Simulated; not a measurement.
**LiPb: levels along high-symmetry lines**

```
Li Pb
1.0
     2.49350    1.43962    2.06267
    -2.49350    1.43962    2.06267
     0.00000   -2.87925    2.06267
Li Pb
1 1
Direct
  0.50000 0.50000 0.50000
  0.00000 0.00000 0.00000
```

Atom numbers follow the list: Li1, Pb2.

The cell is COD entry 1523130, as deposited and not checked against the literature; nothing was relaxed.

No spin–orbit coupling, which matters for the heavy atoms here.

These are results of DFT, PBEsol, all-electron LAPW, scalar-relativistic, not measurements.

Sampling and basis: a Γ-centred 10×10×10 k mesh, Fermi–Dirac smearing of 0.03 eV, basis error target 1 meV/atom, no spin polarisation.

Points in fractions of the reciprocal vectors of this cell: Γ (0, 0, 0), T (0.5, 0.5, 0.5), H2 (0.509, 0.491, 0.5), H0 (0.5, -0.491, 0.491), L (0.5, 0, 0), S0 (0.496, -0.496, 0), S2 (0.504, 0, 0.496), F (0.5, 0, 0.5). The path joins them by straight lines in the order Γ–T–H2–H0–L–Γ–S0–S2–F; legs that retrace an earlier one aren't tabulated. Energies are in eV from the Fermi level.

Task: Metal or insulator at this level of theory?

Result: No gap opens: metallic or semimetallic.

Task: Tabulate bands 17 to 22, counted from the lowest band of the run, along the path.

Result: 
```tsv
k (1/Å)	point	band 17	band 18	band 19	band 20	band 21	band 22
0.00	Γ	-16.53	-10.43	2.29	2.29	2.39	5.47
0.22		-16.54	-10.28	1.81	1.81	1.91	6.19
0.44		-16.56	-9.84	0.93	0.93	1.06	7.60
0.65		-16.59	-9.11	0.17	0.17	0.25	7.58
0.87		-16.56	-8.14	-0.39	-0.33	-0.33	5.66
1.09		-16.48	-7.05	-0.77	-0.55	-0.55	4.10
1.31		-16.43	-6.10	-0.78	-0.55	-0.55	3.02
1.52	T	-16.41	-5.70	-0.61	-0.50	-0.50	2.50
1.53		-16.41	-5.70	-0.61	-0.50	-0.50	2.50
1.53		-16.41	-5.70	-0.61	-0.50	-0.50	2.50
1.53		-16.41	-5.70	-0.61	-0.50	-0.50	2.50
1.54		-16.41	-5.71	-0.61	-0.50	-0.50	2.50
1.54		-16.41	-5.71	-0.61	-0.50	-0.50	2.50
1.54		-16.41	-5.71	-0.61	-0.50	-0.50	2.51
1.54	H2	-16.41	-5.71	-0.61	-0.51	-0.50	2.51
1.79		-16.41	-6.16	-1.27	-1.20	0.59	2.51
2.04		-16.41	-6.82	-2.16	-2.09	2.40	3.03
2.29		-16.41	-7.20	-2.66	-2.60	2.33	5.80
2.54		-16.41	-7.20	-2.66	-2.60	2.33	5.80
2.79		-16.41	-6.82	-2.16	-2.09	2.40	3.03
3.04		-16.41	-6.16	-1.27	-1.20	0.59	2.51
3.29	H0	-16.41	-5.71	-0.61	-0.51	-0.50	2.51
3.47		-16.42	-6.00	-1.00	-0.53	-0.38	2.66
3.64		-16.44	-6.63	-1.75	-0.36	0.11	2.99
3.82		-16.46	-7.36	-2.49	0.14	0.88	3.52
4.00		-16.50	-8.01	-3.09	0.95	1.87	4.26
4.17		-16.53	-8.51	-3.54	2.07	3.01	5.21
4.35		-16.53	-8.82	-3.82	3.45	4.11	6.36
4.53	L	-16.53	-8.92	-3.91	4.61	4.65	5.98
4.65		-16.53	-9.04	-3.65	4.37	4.42	5.96
4.78		-16.53	-9.33	-2.97	3.87	3.93	5.92
4.91		-16.53	-9.68	-1.98	3.35	3.41	5.86
5.03		-16.53	-9.99	-0.80	2.91	2.97	5.80
5.16		-16.53	-10.23	0.48	2.57	2.63	5.74
5.29		-16.53	-10.38	1.70	2.36	2.43	5.63
5.41	Γ	-16.53	-10.43	2.29	2.29	2.39	5.47
5.59		-16.54	-10.33	1.75	1.78	2.47	5.84
5.77		-16.55	-10.04	0.67	0.76	2.87	6.14
5.95		-16.56	-9.55	-0.44	-0.22	3.53	6.16
6.13		-16.57	-8.92	-1.39	-1.08	4.39	5.14
6.31		-16.49	-8.20	-2.11	-1.81	3.71	5.35
6.48		-16.43	-7.55	-2.56	-2.40	2.70	6.15
6.66	S0	-16.41	-7.25	-2.73	-2.66	2.32	6.46
6.84		-16.42	-7.35	-2.72	-2.32	2.51	5.56
7.02		-16.45	-7.54	-2.76	-1.36	3.01	3.73
7.19		-16.48	-7.66	-2.79	-0.02	1.89	3.67
7.37		-16.48	-7.66	-2.79	-0.02	1.89	3.67
7.55		-16.45	-7.54	-2.76	-1.36	3.01	3.73
7.72		-16.42	-7.35	-2.72	-2.32	2.51	5.56
7.90	S2	-16.41	-7.25	-2.73	-2.66	2.32	6.46
7.90		-16.41	-7.25	-2.73	-2.66	2.32	6.46
7.90		-16.41	-7.25	-2.73	-2.66	2.32	6.46
7.91		-16.41	-7.25	-2.73	-2.66	2.32	6.46
7.91		-16.41	-7.25	-2.73	-2.66	2.32	6.46
7.91		-16.41	-7.25	-2.73	-2.66	2.32	6.46
7.91		-16.41	-7.25	-2.73	-2.66	2.32	6.46
7.91	F	-16.41	-7.25	-2.73	-2.66	2.32	6.46
```

Timing: the run behind this (2 atoms in its input) took 19 s of wall time on one thread of Arm Neoverse V2, with a peak memory of 0.39 GiB. Command: `dft run input.yaml --threads 1 --pin off --max-ram 3072MiB --backend cpu --events-out ev --progress --plain --runs-dir out`. The host was shared, and the program was a development build.
